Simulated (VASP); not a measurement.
The system is BeSe.

```xyz
2
Lattice="0.0000 2.5350 2.5350 2.5350 0.0000 2.5350 2.5350 2.5350 0.0000" Properties=species:S:1:pos:R:3 pbc="T T T"
Se    3.8025    3.8025    3.8025
Be    0.0000    0.0000    0.0000
```

Base run:

```yaml
Program: VASP 6.6.1
Functional: LDA
Potentials_or_basis: VASP PAW LDA potentials, release 64 (Se, Be)
Cutoff: 520 eV
k_mesh: 10 × 10 × 10
Occupations: gaussian, width 0.02 eV
Spin: no spin polarisation
```

Its results: band gap on the k mesh 2.38 eV, indirect (least direct gap 4.52 eV); pressure 0.9 GPa.

The run is repeated on the same cell with these changes: functional from LDA to PBEsol; potentials or basis from VASP PAW LDA potentials, release 64 (Se, Be) to VASP PAW PBE potentials, release 64 (Se, Be). What comes out?

Band gap on the k mesh 2.37 eV, indirect (least direct gap 4.55 eV); pressure 3.3 GPa.

Caveats: the PAW data sets were made with another functional, which shifts forces and pressure a little (some runs).

Wall-clock times with 2 atoms in the input: LDA band structure, 21 s; PBEsol band structure, 24 s. They ran on one MPI rank of Intel Xeon Platinum 8559C (Emerald Rapids). The times give a sense of scale, and aren't a controlled comparison. The hosts were shared with other jobs, which can slow a run.
